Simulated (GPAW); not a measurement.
The system is AlPt.

```xyz
8
Lattice="4.8789 0.0000 0.0000 0.0000 4.8789 0.0000 0.0000 0.0000 4.8789" Properties=species:S:1:pos:R:3 pbc="T T T"
Pt    4.1224    3.1960    1.6829
Pt    3.1960    1.6829    4.1224
Pt    1.6829    4.1224    3.1960
Pt    0.7565    0.7565    0.7565
Al    0.7610    1.6785    3.2004
Al    1.6785    3.2004    0.7610
Al    3.2004    0.7610    1.6785
Al    4.1180    4.1180    4.1180
```

The cell is a database's computed one.

| Quantity | Value |
| --- | --- |
| Program | GPAW 26.7.0 |
| Task | relaxation of cell and atoms |
| Functional | PBE |
| Potentials or basis | GPAW PAW data sets (gpaw-data 1.2.1) |
| Cutoff | 600 eV |
| Basis | pw |
| k mesh | 5 × 5 × 5 |
| Occupations | fermi-dirac, width 0.05 eV |
| Spin | no spin polarisation |

At the start: pressure 5.1 GPa; volume 14.52 Å³/atom.

**Question.** Where does the relaxation end?

**Answer.** Over 5 steps the energy falls by 6.0 meV/atom and the volume is 14.90 Å³/atom (+2.6 %); space group P2_13 (No. 198, to 0.05 Å).

The path:
| step | energy change (eV) | largest force (eV/Å) | pressure (GPa) | volume (Å³) |
| --- | --- | --- | --- | --- |
| 1 | 0.0000 | 0.0426 | 5.09 | 116.14 |
| 2 | -0.0090 | 0.0382 | 4.58 | 116.43 |
| 3 | -0.0476 | 0.0227 | 0.17 | 119.08 |
| 4 | -0.0477 | 0.0212 | 0.02 | 119.18 |
| 5 | -0.0478 | 0.0174 | -0.03 | 119.21 |

Final structure:
```cif
data_structure
_symmetry_space_group_name_H-M 'P 1'
_symmetry_Int_Tables_number 1
_cell_length_a 4.9216
_cell_length_b 4.9216
_cell_length_c 4.9216
_cell_angle_alpha 90.000
_cell_angle_beta 90.000
_cell_angle_gamma 90.000
_cell_volume 119.21
loop_
_atom_site_label
_atom_site_type_symbol
_atom_site_fract_x
_atom_site_fract_y
_atom_site_fract_z
_atom_site_occupancy
Pt1 Pt 0.84569 0.65431 0.34569 1
Pt2 Pt 0.65431 0.34569 0.84569 1
Pt3 Pt 0.34569 0.84569 0.65431 1
Pt4 Pt 0.15431 0.15431 0.15431 1
Al1 Al 0.15565 0.34435 0.65565 1
Al2 Al 0.34435 0.65565 0.15565 1
Al3 Al 0.65565 0.15565 0.34435 1
Al4 Al 0.84435 0.84435 0.84435 1
```

Caveat: the real-space grid changes only in steps as the cell moves.

Run time: the PBE cell relaxation behind this (8 atoms in its input) took 8.1 min (wall time) on one thread of Arm Neoverse V2. The host was shared, so the time is rough.
